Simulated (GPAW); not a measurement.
Runs of GPAW 26.7.0 on Y. Symmetry: P6_3/mmc, No. 194, hexagonal system. The conventional cell has a = 3.647 Å, b = 3.647 Å, c = 5.731 Å, α = 90.00°, β = 90.00°, γ = 120.00°. Around Y (site symmetry -6m2) lie 12 Y at 3.56 to 3.65 Å. 

```tsv
task	level	potentials or basis	spin	cell	optimizer	fmax	max steps	target pressure	band path	gap on the mesh (eV)	pressure (GPa)	relaxed volume (Å³/atom)
relaxation of cell and atoms	revPBE+D3(BJ)	the program's PAW data sets (release 1.2.1) made for this functional, pw	off	relaxed to 5 GPa	BFGS	0.02 eV/Å	40	5 GPa	-	none	5.0	-
relaxation of cell and atoms	LDA	the program's PAW data sets (release 1.2.1) made for this functional, pw	off	relaxed	BFGS	0.02 eV/Å	100	-	-	none	0.0	(a)
relaxation of cell and atoms	r2SCAN	GPAW PAW data sets (gpaw-data 1.2.1), pw	off	relaxed	BFGS	0.02 eV/Å	100	-	-	none	0.0	33.45
band structure	rSCAN	GPAW PAW data sets (gpaw-data 1.2.1), pw	SOC, no magnetisation	as given	-	-	-	-	GMKGALHA,LM,KH	-	0.4	-
relaxation of cell and atoms	PBEsol	PAW data sets generated in the run's folder for this functional, pw	off	relaxed	FIRE	0.05 eV/Å	40	-	-	none	0.1	31.34
```

Alike in all rows: k mesh 6 × 6 × 4; cutoff (eV) 600; smearing fermi-dirac 0.05 eV.

Estimate the missing entries.

(a) 30.01.

Caveats: the real-space grid changes only in steps as the cell moves (some runs); the PAW data sets were made with another functional, which shifts forces and pressure a little (some runs); pairwise dispersion overbinds metals, which lowers pressure and volume (some runs); spin-orbit coupling was added after a scalar SCF, so levels and gaps hold it while energy, forces, pressure and moments don't (some runs); this program's spin-orbit splittings come out too wide for heavy elements (some runs).

A k mesh can miss the band edges, and rows without SOC leave out spin-orbit coupling on Y.

A gap of «none» marks a metal or a gap under the smearing width.

Wall-clock times with 2 atoms in the input: revPBE+D3(BJ) cell relaxation, 58 s; LDA cell relaxation, 96 s; PBEsol cell relaxation, 99 s; rSCAN band structure, 3.3 min; r2SCAN cell relaxation, 8 min. They ran on one thread of Arm Neoverse V2. The times give a sense of scale, and aren't a controlled comparison. The hosts were shared with other jobs.
